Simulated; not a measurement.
**Choice of functional: CsAu**

```
Cs Au
1.0
     4.28285    0.00000    0.00000
     0.00000    4.28285    0.00000
     0.00000    0.00000    4.28285
Cs Au
1 1
Cartesian
  0.0000 0.0000 0.0000
  2.1414 2.1414 2.1414
```

Atom numbers follow the list: Cs1, Au2.

Conventional cell: a = 4.283 Å, b = 4.283 Å, c = 4.283 Å, α = 90.00°, β = 90.00°, γ = 90.00°. Around Cs (atom 1) lie 8 Au at 3.71 Å. Au (atom 2) has 8 Cs at 3.71 Å as nearest neighbours.

Structure from Materials Project entry mp-2667 (possibly hypothetical), not relaxed further.

Spin–orbit coupling is left out, though it moves levels of the heavy atoms by tenths of an eV or more.

One fixed cell is solved with several functionals by PAW with the default files, scalar-relativistically. A positive pressure means that the functional wants a larger cell.

The PAW files were made with PBE; their cores are remade for each functional.

Numerical set-up: a Γ-centred 7×7×7 k mesh, Fermi–Dirac smearing of 0.02 eV, cutoff 420 eV, no spin polarisation; the PAW files were made with PBE, and the program remakes their frozen cores for this functional.

Cutoffs: LDA 420 eV, PBEsol 420 eV, r²SCAN 500 eV, PBE 420 eV.

(1) One of the runs gave P (GPa) = -0.08, gap over the k mesh and a high-symmetry path (eV) = 1.33, lowest level at Γ above −25 eV, from the valence-band top or, without a gap, the Fermi level (eV) = -22.19. Which setting was it?
A. PBEsol
B. LDA
C. PBE
D. r²SCAN

Results:

(1) D. The full set:
```
setting  P (GPa)  gap over the k mesh and a high-symmetry path (eV)  lowest level at Γ above −25 eV, from the valence-band top or, without a gap, the Fermi level (eV)
    LDA    -2.31                                               0.91                                                                                             -21.36
 PBEsol    -1.03                                               0.92                                                                                             -21.40
 r²SCAN    -0.08                                               1.33                                                                                             -22.19
    PBE     0.73                                               1.00                                                                                             -21.48
```

Cost: 4 timed runs behind this (inputs of 2 atoms) took 4.3 to 13 s of wall time each, on one thread (processor not recorded). The program was a development build.
